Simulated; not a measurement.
# Ca₂Ta₂O₇, one structure, two calculations

Cell: a Materials Project structure (computed, not necessarily an observed phase).

```
Ca Ta O
1.0
     0.00000    5.22440    5.22440
     5.22440    0.00000    5.22440
     5.22440    5.22440    0.00000
Ca Ta O
4 4 14
Direct
  0.12500 0.12500 0.62500
  0.12500 0.62500 0.12500
  0.62500 0.12500 0.12500
  0.12500 0.12500 0.12500
  0.62500 0.62500 0.12500
  0.62500 0.12500 0.62500
  0.12500 0.62500 0.62500
  0.62500 0.62500 0.62500
  0.30757 0.69243 0.30757
  0.55757 0.94243 0.55757
  0.30757 0.30757 0.69243
  0.69243 0.30757 0.30757
  0.30757 0.69243 0.69243
  0.69243 0.69243 0.30757
  0.94243 0.94243 0.55757
  0.55757 0.55757 0.94243
  0.00000 0.00000 0.00000
  0.25000 0.25000 0.25000
  0.69243 0.30757 0.69243
  0.94243 0.55757 0.55757
  0.55757 0.94243 0.94243
  0.94243 0.55757 0.94243
```

Atom numbers follow the list; atoms alike are taken as one site, whose name carries the number of the first.

First run. Level of theory: DFT, PBE, plane waves and PAW, scalar-relativistic, 420 eV cutoff, Γ-centred 4×4×4 k-points, Fermi–Dirac smearing 0.02 eV.

```json
{"site": "Ca", "atom": "1", "V_zz (10²¹ V/m²)": "-8.86", "η": "0.00"}
{"site": "Ta", "atom": "5", "V_zz (10²¹ V/m²)": "6.42", "η": "0.00"}
{"site": "O9", "atom": "9", "V_zz (10²¹ V/m²)": "0.72", "η": "0.75"}
```

Second run. The same atoms and settings, except that the functional is r2SCAN and the cutoff is 500 eV.

(1) What does the second run give?

Answers

(1) 

```json
{"site": "Ca", "atom": "1", "V_zz": "-9.03", "η": "0.00", "change of V_zz": "-0.17"}
{"site": "Ta", "atom": "5", "V_zz": "6.50", "η": "0.00", "change of V_zz": "+0.08"}
{"site": "O9", "atom": "9", "V_zz": "0.89", "η": "0.67", "change of V_zz": "+0.17"}
```

The largest change of V_zz is on Ca, from -8.86 to -9.03. In per cent, |V_zz| changes by +2 on Ca, +1 on Ta, +23 on O (all sites that start above 0.5). Sites without a gradient aren't listed.

Without spin–orbit coupling the gradients at and beside Ta can be off by some per cent, at some sites by more. With these PAW files V_zz is typically within 2 to 3 % of all-electron values, but misses above 10 % occur on Ta.

Of two timed runs behind this (inputs of 22 atoms), the shorter took 15 s of wall time and the longer 27 s, on one thread of Intel Xeon 6975P-C (Granite Rapids). Launch command: `dft run input.yaml --threads 1 --pin off --max-ram 2560MiB --backend cpu --events-out ev --progress --plain --runs-dir out`. The hosts were shared, so the times are rough. The program was a development build.
